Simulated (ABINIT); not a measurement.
A run of ABINIT 10.8.3 (patched build):

Contents of run.abi:

```
# Pseudopotentials
pp_dirpath "./"
pseudos "Se.GGA_PBE-JTH.xml, Li.GGA_PBE-JTH.xml"

# Structure
acell 3*1.0
rprim
     0.0000000000     5.6739026892     5.6739026892
     5.6739026892     0.0000000000     5.6739026892
     5.6739026892     5.6739026892     0.0000000000
ntypat 2
znucl 34 3
natom 3
typat 1 2 2
xred
    -0.0024310000    -0.0091970000     0.0037410000
     0.7522210000     0.7546680000     0.7480550000
     0.2524520000     0.2424120000     0.2613360000
chkprim 0
chksymtnons 0
tolsym 1.0e-6

# Plane-wave basis
ecut 15.0
pawecutdg 30.0

# k points
kptopt 1
ngkpt 8 8 8
nshiftk 1
shiftk 0.0 0.0 0.0

# Exchange and correlation
ixc 11

# Bands and occupations
nband 10
occopt 3
tsmear 0.05 eV

# SCF cycle
nstep 100
tolvrs 1.0e-9

# Output
iomode 3
prtwf 0
prteig 0
prtebands 0
enunit 1
prtden 1
prtvha 1
prtvclmb 1
prtpot 1
```

Potentials or basis: JTH PAW PBE v2.0.

Command:

```console
$ abinit run.abi > log 2>&1
```

Hardware: 1 thread of Arm Neoverse V1, on a shared host.

Problem. Estimate the wall time of this run.

Solution. Wall time 79 s on 1 thread of Arm Neoverse V1, with other jobs on the host, peak memory 0.17 GiB. Counts: scf iterations 10, mpi ranks 1, k points 260, bands 10, plane waves 1036.
